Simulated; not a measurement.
**Co on a Zn site in ZnO**

Theory: DFT PBE, scalar-relativistic, plane waves, PAW. Settings: 420 eV cutoff, 2×2×2 k-mesh, shifted by half a step, Gaussian smearing of 0.01 eV, collinear spin.

Host crystal, relaxed:

```yaml
crystal:
  lattice:
    - [3.27939, 0.00000, 0.00000]
    - [-1.63970, 2.84004, 0.00000]
    - [0.00000, 0.00000, 5.29323]
  atoms:
    - { symbol: Zn, position: [0.66667, 0.33333, 0.50060] }
    - { symbol: Zn, position: [0.33333, 0.66667, 0.00060] }
    - { symbol: O, position: [0.66667, 0.33333, 0.87971] }
    - { symbol: O, position: [0.33333, 0.66667, 0.37971] }
```

Supercell of 36 atoms, rows in host cell vectors: -2 -1 1; 1 -1 1; 1 2 1. Atoms relax at the host's cell from a start displaced at random by 0.05 Å near the defect, so other minima may exist. The cell is small, so energies carry finite-size errors of tenths of an eV. The host's Kohn–Sham gap is 0.74 eV. Atoms are taken from and returned to the elements' standard states. Charged cells are corrected for image charges with the computed static dielectric tensor (mean 10.9) and aligned with the host's potential at far atoms (alignment terms reach 0.20 eV). No band-filling term is added, and the Fermi level counts from the host's valence band top.

Defect: Co on a Zn site at (0.667, 0.333, 0.501) of the host cell.

**Question.** What is the formation energy of the neutral defect?

**Answer.** 1.74 eV.

**Question.** Does the neutral defect carry a moment, and how do its surroundings relax?

**Answer.** It changes the cell's moment by 3.00 μB. The nearest neighbours before are 3 O at 2.00 Å, 1 O at 2.01 Å; after relaxation the atoms near the site are 3 O at 1.99 Å, 1 O at 2.00 Å; the largest move is 0.01 Å.

**Question.** Charges +1, 0, -1 were computed. Which is stable where in the gap?

**Answer.** Among the charges computed the stable one is +1 at the valence band top, changing to 0 at 0.63 eV. In charge -1 the extra carrier would gain by moving to a band edge of the host, so it isn't bound in the gap. In charge -1 the cell has partly filled bands: a level of the defect may be part filled, the carrier may sit in the host's bands, or levels may cross between the k points, so transitions that involve it are doubtful. Levels between neighbouring charges: (+1/0) 0.63 eV, (0/-1) 2.19 eV.

Timing: 7 of the runs behind this (inputs of 2 to 36 atoms) took 4.3 s to 2.7 min of wall time each (median 45 s), on 1 to 4 threads of Intel Xeon 6975P-C (Granite Rapids), where recorded. Of these: PBE single point, 4.3 s on 4 threads; PBE relaxation (3 runs), 74 s to 2.7 min each on 4 threads. Launch command of the longest: `dft run input.yaml --threads 4 --pin off --max-ram 10240MiB --backend cpu --events-out ev --progress --plain --runs-dir out`. The times give a sense of scale, and aren't a controlled comparison. Some machines were shared, so the times are rough. The program was a development build.
